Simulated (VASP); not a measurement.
BiRh, 4 atoms in the cell. It takes space group P6_3/mmc (No. 194, hexagonal). The conventional cell has a = 4.136 Å, b = 4.136 Å, c = 5.692 Å, α = 90.00°, β = 90.00°, γ = 120.00°. Around Bi (site symmetry -6m2) lie 6 Rh at 2.78 Å. Rh (site symmetry -3m) is surrounded by 6 Bi at 2.78 Å and 2 Rh at 2.85 Å. 

| Item | Value |
| --- | --- |
| Program | VASP 6.6.1 |
| Task | relaxation of cell and atoms |
| Functional | r2SCAN |
| Potentials or basis | VASP PAW PBE potentials, release 64 (Bi_d, Rh_pv) |
| Cutoff | 600 eV |
| k mesh | 12 × 12 × 7 |
| Occupations | methfessel-paxton, width 0.1 eV |
| Spin | no spin polarisation |
| Further INCAR settings | ALGO = Normal; EDIFF = 1e-07; IBRION = 2; EDIFFG = -0.005; NSW = 90; ISIF = 3 |

Potentials or basis: VASP PAW PBE potentials, release 64 (Bi_d, Rh_pv).

Run with:

```sh
$ cat potpaw_PBE.64/Bi_d/POTCAR potpaw_PBE.64/Rh_pv/POTCAR > POTCAR
$ mpirun -np 1 vasp_std > vasp.out
```

Hardware: 1 thread of AMD EPYC 9R45 (Zen 5), with other jobs on the host.

**Question.** Estimate the wall time of this run.

**Answer.** Wall time 31 min on 1 thread of AMD EPYC 9R45 (Zen 5), with other jobs on the host, peak memory 0.4 GiB. Counts: scf iterations 42, k points 76, ion steps 3.
